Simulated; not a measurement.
## Settings compared: Al$_{2}$Se$_{3}$

The command:

```bash
dft run input.yaml --threads 1 --pin off --max-ram 2560MiB --backend cpu --events-out ev --progress --plain --runs-dir out
```

Input:

```yaml
crystal:
  lattice:
    - [0.0, 6.72228, 0.0]
    - [5.833301, -3.36114, 0.0]
    - [3.776683, 0.0, -6.26069]
  atoms:
    - { symbol: Se, position: [0.75, 0.3334, 0.0] }
    - { symbol: Se, position: [0.5834, 0.3334, 0.5] }
    - { symbol: Se, position: [0.0833, 0.0, 0.0] }
    - { symbol: Se, position: [0.9167, 0.0, 0.5] }
    - { symbol: Se, position: [0.4166, 0.6666, 0.0] }
    - { symbol: Se, position: [0.25, 0.6666, 0.5] }
    - { symbol: Al, position: [0.4583, 0.0832, 0.875] }
    - { symbol: Al, position: [0.6249, 0.0832, 0.375] }
    - { symbol: Al, position: [0.125, 0.4166, 0.875] }
    - { symbol: Al, position: [0.2916, 0.4166, 0.375] }
  symmetry: { tolerance: 0.0003 }
kpoints:
  mp_grid: { grid: [4, 4, 3], shift: [0, 0, 0] }
magnetization:
  spin_polarized: false
scf:
  occupations: { method: fermi_dirac }
hamiltonian:
  pseudopotentials: { kind: paw }
  xc: pbe
total_charge: 1
basis:
  ecutwfc: 420
output:
  forces: true
  stress: true
  eigenvalues: true
```

Origin of the cell: a database entry, scaled a little.

The smearing width isn't typed, so it takes its default of 0.1 eV.

Output of this run (shortened):

```
SCF iter   1: F=—  HF=-34979.214635 eV  Δρ=2.45e-2  dr2=2.05e0
SCF iter   2: F=—  HF=-34978.580816 eV  Δρ=1.37e-2  dr2=7.61e-1  defer=61
SCF iter   3: F=—  HF=-34978.267974 eV  Δρ=3.20e-3  dr2=5.99e-2  defer=61
SCF iter   4: F=—  HF=-34978.244128 eV  Δρ=1.01e-3  dr2=5.25e-3  defer=61
SCF iter   5: F=—  HF=-34978.243049 eV  Δρ=3.98e-4  dr2=9.57e-4  defer=61
SCF iter   6: F=—  HF=-34978.242810 eV  Δρ=1.23e-4  dr2=6.75e-5  defer=61
SCF iter   7: F=—  HF=-34978.242684 eV  Δρ=4.28e-5  dr2=4.86e-6  defer=61
SCF iter   8: F=—  HF=-34978.242688 eV  Δρ=1.37e-5  dr2=5.16e-7  defer=61
SCF iter   9: F=-34978.242688 eV  HF=-34978.242688 eV  Δρ=4.54e-6  dr2=4.22e-8
SCF 1 converged in 9 iterations: F = -34978.242688 eV  dr2 = 4.22e-8
SCF converged after 9 iterations
Free energy (F): -34978.242688 eV
Harris-Foulkes:  -34978.242688 eV  (|F-HF|=3.76e-8)
Internal energy: -34978.139264 eV  (E = F + TS)
E sigma→0 (E₀):  -34978.190976 eV
Entropy (-TS):   -0.103424 eV (-10.342 meV/atom)
Fermi energy:    5.464852 eV
--- Per-component energies (eV) ---
  E_band       = -2454.804465
  E_kinetic    = 799.704530
  E_local      = -16235.195878  (includes V_loc(G=0)·N_el)
  E_nonlocal   = -3535.847098
  E_hartree    = 7955.876631
  E_xc         = -777.883059
  E_vxc        = -696.585287  (∫ρ·V_xc dr)
  E_paw        = -13335.994464  (= ΣΔE_a)
  E_vpaw       = 1301.364895  (= ΣTr[D̂ρ^β])
  E_aug_tail   = -0.003587  (compensation charges beyond the density's cutoff)
  E_ewald      = -9848.796338
  E_smearing   = -0.103424  (= −TS)
  E_deformation_potential = 12.175232  (in the stress; not in F)
  Σ components = -34978.242688   (vs F -34978.242688, Δ=0.00e0)
--- Forces (eV/Å), atoms counted from 1 ---
  atom   1  Se     0.589988    -0.442545     0.597963
  atom   2  Se     0.589988     0.442545     0.597963
[… 3 lines left out …]
  atom   6  Se     0.250066    -0.712193     0.606843
  atom   7  Al    -0.142251    -0.559341    -0.441046
  atom   8  Al    -0.142251     0.559341    -0.441046
  atom   9  Al    -0.583502     0.497646    -0.575117
  atom  10  Al    -0.583502    -0.497646    -0.575117
  max |Σ_I F_I| component: 9.52e-6 eV/Å
--- Stress (GPa, compression-positive) ---
        5.071117       0.000000       0.580754
        0.000000       4.974499       0.000000
        0.580756       0.000000       5.603142
  P = ⅓ Tr σ = 5.2163 GPa (52.163 kbar)
```

The same input was run again with these changes:

1. `hamiltonian.dispersion` default → d3bjatm
2. `scf.occupations.method` fermi_dirac → cold; `scf.occupations.width` default → 0.01; `scf.algorithm` default → density_mixing
3. `scf.lower_state_search` default → light; `scf.algorithm` default → density_mixing; `basis.ecutwfc` 420 → "350 eV"
4. `hamiltonian.hubbard` default → { sites: [{ species: Al, l: f, u_eff: 30.0 }] }; `scf.max_iter` default → 100

| run | end | SCF iterations | P (GPa) | max force component (eV/Å) | gap on mesh (eV) | moment (μB) | ΔE(σ→0) (meV/atom) |
| --- | --- | --- | --- | --- | --- | --- | --- |
| base | converged | 9 | – | 0.712 | – | – | 0 |
| 1 | converged | 9 | – | 0.723 | – | – | – |
| 2 | converged | 11 | – | 0.694 | – | – | 0.67 |
| 3 | converged | 9 | – | 0.713 | – | – | 3.37 |
| 4 | input refused | 0 | – | – | – | – | – |

Energies are compared only where functional, datasets, charge and starting cell are the same.

Not properties of the system: run 3 (too coarse or loose: `basis.ecutwfc` = "350 eV").

Caveats of the base run: charged cell with a uniform background, whose pressure depends on convention; no moments, though an odd count or open d shells may carry them; the k mesh is coarse if the cell is a metal.

Run 3: the cutoff lies below the datasets' advice.

Time of the base run: 10 s on 1 thread of Intel(R) Xeon(R) 6975P-C (Granite Rapids), with other jobs on the host, peak memory 0.56 GiB, from the program's own first density.
